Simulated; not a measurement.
**How ScCd stores the work of compression**

These are results of DFT PBE, scalar-relativistic, plane waves, PAW, not measurements. Run with 420 eV cutoff, 12×12×12 k-mesh, Gaussian smearing of 0.10 eV, no spin polarisation.

Reference structure (relaxed):

```
Sc Cd
1.0
     3.54295    0.00000    0.00000
     0.00000    3.54295    0.00000
     0.00000    0.00000    3.54295
Sc Cd
1 1
Direct
  0.50000 0.50000 0.50000
  0.00000 0.00000 0.00000
```

Cell and atoms were relaxed at each target pressure within the start's symmetry (Pm-3m), at zero temperature; other phases can be more stable under pressure. H = E + PV with P the target; E is the free energy at the smearing used, whose derivative the pressure is, per atom and counted from zero pressure. The mesh named is that at zero pressure; some other pressures ran on another.

| P (GPa) | V (Å³/atom) | E − E0 (meV) | H − H0 (meV) |
| --- | --- | --- | --- |
| 0 | 22.236 | 0.0 | 0.0 |
| 1 | 21.914 | 1.0 | 137.8 |
| 4 | 21.086 | 13.6 | 540.1 |
| 12 | 19.465 | 91.9 | 1549.8 |
| 25 | 17.739 | 286.1 | 3054.1 |
| 50 | 15.687 | 752.0 | 5647.4 |
| 90 | 13.769 | 1569.5 | 9304.0 |

Q: Thermodynamics gives dH/dP = V along a relaxed path. Integrate V over P by the trapezoid rule and compare with the computed enthalpies.

A: With 1 eV/Å³ = 160.22 GPa, each step adds the mean volume times ΔP / 160.22:
| P (GPa) | ∫V dP (meV) | H − H0 (meV) | difference (meV) |
| --- | --- | --- | --- |
| 1 | 137.8 | 137.8 | 0.0 |
| 4 | 540.4 | 540.1 | 0.3 |
| 12 | 1552.7 | 1549.8 | 3.0 |
| 25 | 3062.1 | 3054.1 | 8.0 |
| 50 | 5669.9 | 5647.4 | 22.5 |
| 90 | 9346.9 | 9304.0 | 42.9 |

V(P) curves upward, so the trapezoid rule runs high; integrating a smooth curve through the same points puts that excess at about 43.7 meV at 90 GPa, against the 42.9 meV found.

Q: At 90 GPa, how much of the enthalpy change is stored energy and how much is the PV term?

A: E rises by 1569 meV/atom and PV is 90 × 13.769 / 160.22 = 7735 meV/atom, so PV makes 83 % of ΔH. So between rival structures at high pressure a small difference in volume can outweigh the difference in energy: 1 % of this volume is worth 77.3 meV/atom at this pressure.

Q: What bulk modulus do the lowest pressures give?

A: From the pressures that the runs reached, -1.00 GPa (22.578 Å³) and 1.00 GPa (21.914 Å³), B = −ΔP/Δln V = 2.00 / 0.0299 = 67 GPa, a mean over that range.

Cost: 8 of the runs behind this (inputs of 2 atoms) took 3.8 to 50 s of wall time each (median 23 s), on 1 to 4 threads of AMD EPYC 7R43 (Zen 3), where recorded. Of these: PBE cell relaxation, 3.8 s on 4 threads. Launch command of the longest: `dft run input.yaml --threads 1 --pin off --max-ram 1331MiB --backend cpu --events-out ev --progress --plain --runs-dir out`. Some hosts were shared, so the times are rough. The program was a development build.
